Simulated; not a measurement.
Li4NCl: consecutive steps of a trajectory

Theory: DFT PBEsol, scalar-relativistic, plane waves, PAW. The runs took a 420 eV cutoff, a shifted (0.5, 0.5, 0.5 steps) 2×2×2 mesh and Fermi–Dirac smearing (0.1 eV). The mesh is coarse. No spin polarisation.

18 atoms, starting at 1.04 times the perfect crystal's volume (space group R-3m, the cell as given, not relaxed at this level); Langevin thermostat and barostat at 1200 K (friction 0.02 fs⁻¹), target pressure 0 GPa; 95 steps of 1.5 fs. The run is short and not equilibrated. The steps keep the starting cell's plane waves.

Positions in Å, velocities in 0.01 Å/fs, forces in eV/Å; dE is the potential energy from the first frame shown.

```xyz
18
Lattice="0.0000 -6.4732 0.0000 5.6059 -3.2366 0.0000 0.0000 -2.1577 6.7347" Properties=species:S:1:pos:R:3:v100:R:3:forces:R:3 pbc="T T T" time_fs=96.00 dE_eV=0.0000 T_K=1102
Li    3.6650   -8.1941    5.1513   -0.8472   -0.3628    0.2421    0.7184   -0.1659   -0.6832
Li    2.0063   -5.8622    4.7901    1.0472   -2.7896   -0.0330   -0.1056    0.7870    0.2031
Li    5.6988   -5.8459    4.2850   -0.1540   -0.1417   -0.0196   -0.4080    0.1741    1.6912
Li    4.3007   -6.3312    1.9283   -0.2709    0.0283    1.2786    0.1081    0.1966    0.4414
Li    2.2861   -2.9964    2.0164    2.1613    0.6138   -0.4306    0.0933   -0.6260   -0.3249
Li    5.8920   -9.8194    1.4925    1.4615    0.3664    0.7275   -0.4661    0.5526    0.7847
Li    4.1069   -4.3358    6.0563    0.5374    2.2952   -0.4915    0.1414    0.0317    0.2467
Li    1.9102   -7.5872    6.4136    0.2212    2.5316    2.0916   -0.5507   -0.1784   -0.1041
Li    0.7386   -4.1772    6.6377    0.9626   -0.2718    0.7161   -0.6456   -0.1903   -0.9305
Li    3.8539   -4.1898    0.3883    0.4942    2.0219    0.6241    1.1603   -1.1466   -0.5696
Li    2.4841   -7.1040    0.6870    0.8359    0.1213    0.7986    0.4026   -0.7332   -0.5254
Li    0.3326   -4.0610    0.2793   -0.5012    0.2414    0.2567   -0.5870   -0.5788   -0.1695
N     4.1980   -6.4398    0.1003    2.1501   -1.2685   -1.1480   -0.6734   -0.2784    0.5996
N     2.2070   -3.6206   -0.0164    0.6702   -0.0113    0.1882   -1.0009    1.6732    0.6029
N     0.2240   -0.1839   -0.3507   -0.7835    0.9419    1.5231    0.6346    0.5589    1.0155
Cl    3.6408   -4.6784    3.6788    0.3539   -0.2421   -0.0786   -0.0327    0.3619   -0.6594
Cl    1.6001   -7.7531    3.6124   -0.0958    0.1598    0.2031    0.8115    0.3081   -1.0913
Cl   -0.4034   -4.5363    3.4475   -0.4037   -0.4472    0.0597    0.3996   -0.7465   -0.5269
18
Lattice="0.0000 -6.4783 0.0000 5.6104 -3.2391 0.0000 0.0000 -2.1594 6.7400" Properties=species:S:1:pos:R:3:v100:R:3:forces:R:3 pbc="T T T" time_fs=97.50 dE_eV=0.0858 T_K=944
Li    3.6607   -8.2056    5.1585   -0.1105   -0.3084    0.1771    0.7044   -0.1531   -0.6571
Li    2.0238   -5.9051    4.7906    1.0774   -2.3019   -0.3993   -0.0888    0.9327    0.2598
Li    5.7015   -5.8532    4.2942   -0.0877   -0.2168    0.7932   -0.3966    0.1487    1.6879
Li    4.3014   -6.3399    1.9488   -0.0827   -0.5234    1.2226    0.1325    0.2158    0.2114
Li    2.3216   -2.9953    2.0130    2.3181   -0.1516   -0.2362    0.0420   -0.6153   -0.3035
Li    5.9178   -9.8205    1.5066    1.3555    0.5195    1.0056   -0.4998    0.5452    0.8284
Li    4.1226   -4.3080    6.0552    1.1223    1.8655   -0.2903    0.1515   -0.0078    0.2690
Li    1.9136   -7.5589    6.4487    0.0270    2.0018    1.9234   -0.5589   -0.4478   -0.0943
Li    0.7533   -4.1819    6.6507    0.9131    0.0884    0.3139   -0.6806   -0.1525   -0.9423
Li    3.8651   -4.1656    0.3944    0.6048    1.6384    0.1461    1.2704   -1.1492   -0.5965
Li    2.4982   -7.1095    0.6964    0.7809   -0.1023    0.3734    0.4379   -0.6795   -0.6123
Li    0.3217   -4.0622    0.2862   -0.9708    0.0217    0.6481   -0.4162   -0.6017   -0.1527
N     4.2319   -6.4638    0.0847    1.9178   -1.2558   -0.9290   -0.8982   -0.2021    0.8453
N     2.2165   -3.6237   -0.0135    0.3665   -0.0081    0.2118   -1.0529    1.8012    0.6171
N     0.2137   -0.1723   -0.3267   -0.6156    0.6219    1.7063    0.7294    0.5088    0.8943
Cl    3.6491   -4.6866    3.6807    0.3656   -0.3675   -0.0528   -0.0568    0.3482   -0.6442
Cl    1.5988   -7.7575    3.6173   -0.2400    0.0685    0.0618    0.7890    0.2156   -1.1222
Cl   -0.4085   -4.5485    3.4503   -0.2288   -0.6951   -0.0502    0.3918   -0.7073   -0.4880
18
Lattice="0.0000 -6.4833 0.0000 5.6147 -3.2417 0.0000 0.0000 -2.1611 6.7453" Properties=species:S:1:pos:R:3:v100:R:3:forces:R:3 pbc="T T T" time_fs=99.00 dE_eV=0.1239 T_K=1036
Li    3.6645   -8.2192    5.1680    0.2320   -0.6488    0.5517    0.6616   -0.1341   -0.6359
Li    2.0424   -5.9431    4.7905    1.1814   -2.1317   -0.1020   -0.0757    1.0499    0.3238
Li    5.7061   -5.8651    4.3138    0.1223   -0.7569    1.3734   -0.3711    0.1391    1.6516
Li    4.3036   -6.3488    1.9704   -0.0755   -0.0047    1.4330    0.1474    0.2389    0.0257
Li    2.3582   -3.0047    2.0127    2.3186   -0.7889   -0.0083   -0.0193   -0.5788   -0.2910
Li    5.9431   -9.8151    1.5233    1.3975    1.2249    1.0620   -0.5214    0.5139    0.8747
Li    4.1390   -4.2879    6.0568    0.6310    1.2564   -0.1257    0.1501   -0.0460    0.2806
Li    1.9133   -7.5321    6.4843   -0.2608    2.3300    2.1454   -0.5650   -0.7163   -0.1042
Li    0.7617   -4.1838    6.6562    0.1344    0.0849   -0.2627   -0.6904   -0.1608   -0.9019
Li    3.8783   -4.1482    0.3991    0.7639    1.1256    0.4348    1.3148   -1.1320   -0.6242
Li    2.5123   -7.1172    0.7017    0.8465   -0.1884    0.2616    0.4480   -0.6501   -0.6779
Li    0.3039   -4.0650    0.2996   -1.4091    0.0204    1.1055   -0.1714   -0.6238   -0.1443
N     4.2621   -6.4872    0.0733    1.6491   -1.1813   -0.5896   -1.1377   -0.1011    1.0286
N     2.2226   -3.6250   -0.0112    0.2167    0.2130    0.0964   -1.0332    1.9224    0.6468
N     0.2043   -0.1646   -0.2988   -0.6465    0.4242    2.0361    0.7922    0.4904    0.7528
Cl    3.6584   -4.6964    3.6807    0.5026   -0.4485   -0.3286   -0.0760    0.3373   -0.6178
Cl    1.5965   -7.7619    3.6204   -0.2371    0.1491   -0.0166    0.7522    0.1090   -1.1422
Cl   -0.4140   -4.5636    3.4517   -0.4657   -0.8475   -0.1212    0.3951   -0.6580   -0.4453
18
Lattice="0.0000 -6.4883 0.0000 5.6190 -3.2441 0.0000 0.0000 -2.1628 6.7504" Properties=species:S:1:pos:R:3:v100:R:3:forces:R:3 pbc="T T T" time_fs=100.50 dE_eV=0.1521 T_K=984
Li    3.6730   -8.2322    5.1802    0.5148   -0.2407    0.5440    0.6003   -0.1098   -0.6433
Li    2.0653   -5.9793    4.7927    1.6695   -2.0768   -0.0922   -0.0673    1.1466    0.3708
Li    5.7081   -5.8826    4.3399   -0.4363   -0.9732    1.6559   -0.3096    0.1785    1.5921
Li    4.3082   -6.3553    1.9927    0.2543   -0.2014    1.3177    0.1549    0.2579   -0.1389
Li    2.3906   -3.0203    2.0142    1.7514   -0.9738    0.0073   -0.0781   -0.5282   -0.2804
Li    5.9702   -9.8076    1.5377    1.6063    0.7682    0.7105   -0.5357    0.4710    0.9422
Li    4.1526   -4.2718    6.0598    0.7588    1.3278   -0.0887    0.1514   -0.0826    0.2845
Li    1.9113   -7.5040    6.5201   -0.2039    2.1576    1.9660   -0.5692   -1.0211   -0.1229
Li    0.7673   -4.1883    6.6562    0.5309   -0.2548   -0.4183   -0.6903   -0.1504   -0.8344
Li    3.8926   -4.1337    0.4041    0.7349    1.2253    0.1820    1.3170   -1.1007   -0.6513
Li    2.5296   -7.1263    0.7050    1.1995   -0.2845    0.1057    0.4343   -0.6325   -0.7273
Li    0.2865   -4.0697    0.3152   -0.9152   -0.2365    0.9457    0.0711   -0.6586   -0.1319
N     4.2887   -6.5097    0.0627    1.4482   -1.1433   -0.8186   -1.3565    0.0178    1.1939
N     2.2265   -3.6241   -0.0096    0.0860    0.2850    0.1157   -0.9517    2.0617    0.6886
N     0.1951   -0.1552   -0.2699   -0.6058    0.8467    1.8424    0.8383    0.4526    0.5872
Cl    3.6688   -4.7080    3.6788    0.5095   -0.6097   -0.2923   -0.0949    0.3323   -0.5839
Cl    1.5963   -7.7665    3.6208    0.0418    0.0291   -0.3037    0.6812   -0.0165   -1.1412
Cl   -0.4209   -4.5791    3.4516   -0.4112   -0.7582   -0.2437    0.4046   -0.6179   -0.4039
18
Lattice="0.0000 -6.4929 0.0000 5.6230 -3.2464 0.0000 0.0000 -2.1643 6.7552" Properties=species:S:1:pos:R:3:v100:R:3:forces:R:3 pbc="T T T" time_fs=102.00 dE_eV=0.1648 T_K=894
Li    3.6817   -8.2441    5.1946    0.2909   -0.5659    0.8823    0.5362   -0.0748   -0.6952
Li    2.0865   -6.0137    4.7998    0.9619   -1.9365    0.5820   -0.0551    1.2271    0.3917
Li    5.7031   -5.8992    4.3713   -0.7597   -0.6814    2.1187   -0.2249    0.2335    1.5080
Li    4.3139   -6.3589    2.0124    0.0960    0.3190    1.1172    0.1615    0.2623   -0.2677
Li    2.4160   -3.0380    2.0193    1.4086   -1.0880    0.4772   -0.1238   -0.4778   -0.2748
Li    5.9964   -9.8028    1.5519    1.3210    0.7938    1.0486   -0.5368    0.4256    1.0070
Li    4.1698   -4.2539    6.0622    1.1419    1.4516   -0.1671    0.1468   -0.1295    0.2862
Li    1.9083   -7.4829    6.5552   -0.3710    1.3352    2.0893   -0.5609   -1.2710   -0.1405
Li    0.7767   -4.1963    6.6511    0.6532   -0.4124   -0.8741   -0.6960   -0.1077   -0.7568
Li    3.9088   -4.1222    0.4081    1.0554    0.7003    0.3067    1.2750   -1.0497   -0.6823
Li    2.5503   -7.1377    0.7027    1.3117   -0.5648   -0.4875    0.4029   -0.6311   -0.7447
Li    0.2762   -4.0766    0.3287   -0.4698   -0.2974    0.8294    0.2464   -0.6844   -0.1049
N     4.3101   -6.5313    0.0524    0.9972   -1.1238   -0.5642   -1.5005    0.1271    1.3404
N     2.2299   -3.6221   -0.0096    0.1564    0.3284   -0.1095   -0.8395    2.1640    0.7423
N     0.1877   -0.1413   -0.2427   -0.3963    1.0142    1.7964    0.8792    0.3769    0.4321
Cl    3.6778   -4.7197    3.6788    0.3365   -0.5098   -0.0566   -0.1123    0.3290   -0.5531
Cl    1.5981   -7.7704    3.6201    0.0510    0.1792   -0.1372    0.5891   -0.1520   -1.1281
Cl   -0.4266   -4.5951    3.4505   -0.3061   -0.9344   -0.2250    0.4128   -0.5678   -0.3596
18
Lattice="0.0000 -6.4974 0.0000 5.6269 -3.2487 0.0000 0.0000 -2.1658 6.7598" Properties=species:S:1:pos:R:3:v100:R:3:forces:R:3 pbc="T T T" time_fs=103.50 dE_eV=0.1338 T_K=928
Li    3.6879   -8.2659    5.2125    0.1902   -1.5854    1.0178    0.4629   -0.0105   -0.8145
Li    2.1024   -6.0432    4.8116    0.9743   -1.4326    0.5508   -0.0353    1.2758    0.3912
Li    5.6966   -5.9123    4.4059   -0.6202   -0.5192    2.0797   -0.1498    0.2761    1.4097
Li    4.3194   -6.3597    2.0313    0.2386    0.1522    1.2011    0.1583    0.2495   -0.3737
Li    2.4401   -3.0559    2.0253    1.5790   -1.0177    0.1482   -0.1654   -0.4216   -0.2736
Li    6.0165   -9.7946    1.5731    0.8181    1.1892    1.6402   -0.5251    0.3632    1.0061
Li    4.1877   -4.2362    6.0668    0.8604    1.2838    0.2279    0.1379   -0.1932    0.2781
Li    1.9028   -7.4710    6.5918   -0.5421    0.9317    2.1845   -0.5291   -1.3585   -0.1630
Li    0.7847   -4.2088    6.6388    0.3305   -0.8579   -1.3705   -0.7005   -0.0407   -0.6516
Li    3.9262   -4.1123    0.4073    0.9046    1.0114   -0.4433    1.2067   -0.9992   -0.7110
Li    2.5683   -7.1506    0.6906    0.8599   -0.5105   -1.1892    0.3607   -0.6562   -0.7184
Li    0.2676   -4.0845    0.3406   -0.6837   -0.3901    0.7251    0.4095   -0.7068   -0.0650
N     4.3287   -6.5530    0.0434    1.0765   -1.1589   -0.6252   -1.6127    0.2342    1.4769
N     2.2336   -3.6150   -0.0119    0.1358    0.9475   -0.1994   -0.7375    2.1439    0.7982
N     0.1821   -0.1252   -0.2184   -0.3563    1.1448    1.4665    0.9252    0.2955    0.3456
Cl    3.6846   -4.7310    3.6793    0.2317   -0.5605   -0.2119   -0.1241    0.3313   -0.5191
Cl    1.6015   -7.7733    3.6199    0.2463    0.1414   -0.2103    0.5023   -0.2744   -1.1099
Cl   -0.4308   -4.6113    3.4491   -0.2163   -0.7997   -0.2774    0.4161   -0.5082   -0.3060
18
Lattice="0.0000 -6.5012 0.0000 5.6302 -3.2506 0.0000 0.0000 -2.1671 6.7638" Properties=species:S:1:pos:R:3:v100:R:3:forces:R:3 pbc="T T T" time_fs=105.00 dE_eV=0.0688 T_K=926
Li    3.6923   -8.2945    5.2325    0.0992   -1.5613    1.2243    0.3805    0.0736   -1.0106
Li    2.1203   -6.0644    4.8259    1.2456   -0.9191    0.9839   -0.0242    1.2785    0.3600
Li    5.6934   -5.9219    4.4429   -0.2564   -0.2922    2.4845   -0.0940    0.3063    1.2952
Li    4.3236   -6.3579    2.0446   -0.0085    0.5891    0.4094    0.1502    0.2210   -0.4462
Li    2.4656   -3.0755    2.0282    1.6222   -1.3511    0.0801   -0.2095   -0.3536   -0.2643
Li    6.0257   -9.7825    1.5985   -0.0697    1.1820    1.6155   -0.4978    0.2924    0.9602
Li    4.2059   -4.2207    6.0769    1.2419    1.1143    0.6357    0.1258   -0.2535    0.2445
Li    1.8983   -7.4630    6.6256   -0.2049    0.7290    1.8061   -0.4927   -1.3218   -0.1809
Li    0.7882   -4.2247    6.6191    0.0767   -0.9280   -1.7646   -0.6964    0.0401   -0.5253
Li    3.9416   -4.0977    0.3970    0.8282    1.2620   -0.9711    1.1564   -0.9775   -0.7139
Li    2.5795   -7.1620    0.6693    0.4137   -0.4432   -1.6921    0.3041   -0.7040   -0.6554
Li    0.2602   -4.0894    0.3497   -0.3025    0.0645    0.4679    0.5784   -0.7404   -0.0138
N     4.3437   -6.5749    0.0347    0.5742   -1.2363   -0.5297   -1.7044    0.3392    1.6148
N     2.2370   -3.6017   -0.0148    0.1537    1.1029   -0.1753   -0.6673    2.0256    0.8377
N     0.1786   -0.1109   -0.1973   -0.1335    0.7653    1.3643    0.9711    0.2327    0.3046
Cl    3.6904   -4.7416    3.6778    0.2607   -0.4852   -0.2842   -0.1250    0.3422   -0.4803
Cl    1.6076   -7.7755    3.6187    0.4509    0.1801   -0.2458    0.4301   -0.3603   -1.0735
Cl   -0.4333   -4.6264    3.4470   -0.0876   -0.8577   -0.2739    0.4146   -0.4405   -0.2528
```

Question: What is the next frame? The thermostat's random kicks make it one of many possible.

Answer:
```xyz
18
Lattice="0.0000 -6.5042 0.0000 5.6328 -3.2521 0.0000 0.0000 -2.1681 6.7669" Properties=species:S:1:pos:R:3:v100:R:3:forces:R:3 pbc="T T T" time_fs=106.50 dE_eV=-0.0243 T_K=940
Li    3.6953   -8.3186    5.2512    0.0706   -1.1299    0.9253    0.3129    0.1480   -1.2228
Li    2.1392   -6.0780    4.8442    1.1382   -0.5299    1.1480   -0.0258    1.2541    0.2800
Li    5.6906   -5.9252    4.4841   -0.4576    0.2078    2.7208   -0.0490    0.3108    1.1569
Li    4.3228   -6.3505    2.0505   -0.3629    0.7843    0.2418    0.1584    0.1670   -0.4674
Li    2.4892   -3.0984    2.0269    1.3614   -1.5071   -0.3879   -0.2534   -0.2786   -0.2396
Li    6.0266   -9.7718    1.6244   -0.1703    0.8406    1.7290   -0.4518    0.2301    0.9132
Li    4.2278   -4.2033    6.0915    1.4135    1.4549    0.9300    0.1091   -0.3157    0.1891
Li    1.8998   -7.4570    6.6524    0.2958    0.5321    1.3579   -0.4651   -1.2511   -0.1726
Li    0.7930   -4.2416    6.5962    0.5186   -1.0550   -1.6716   -0.6998    0.1103   -0.4003
Li    3.9573   -4.0803    0.3824    1.0228    1.3067   -0.9995    1.0865   -0.9649   -0.7092
Li    2.5861   -7.1745    0.6438    0.3028   -0.7892   -1.7473    0.2313   -0.7531   -0.5729
Li    0.2570   -4.0934    0.3601   -0.1260   -0.3514    0.8958    0.7022   -0.7497    0.0427
N     4.3543   -6.5941    0.0286    0.5760   -0.9197   -0.2814   -1.7489    0.4238    1.7233
N     2.2374   -3.5857   -0.0165   -0.2322    1.2497   -0.0567   -0.5704    1.8598    0.8805
N     0.1782   -0.1020   -0.1772    0.0747    0.4293    1.3194    1.0076    0.2056    0.2633
Cl    3.6979   -4.7490    3.6762    0.5118   -0.2082   -0.1536   -0.1264    0.3505   -0.4387
Cl    1.6153   -7.7763    3.6161    0.4757    0.1884   -0.3185    0.3763   -0.4094   -1.0140
Cl   -0.4338   -4.6430    3.4443    0.0522   -1.0627   -0.3042    0.4062   -0.3376   -0.2116
```

Cost: 1 run of about 6.3 core-minutes (earlier runs that led there not counted), on Arm Neoverse V2 (shared hosts).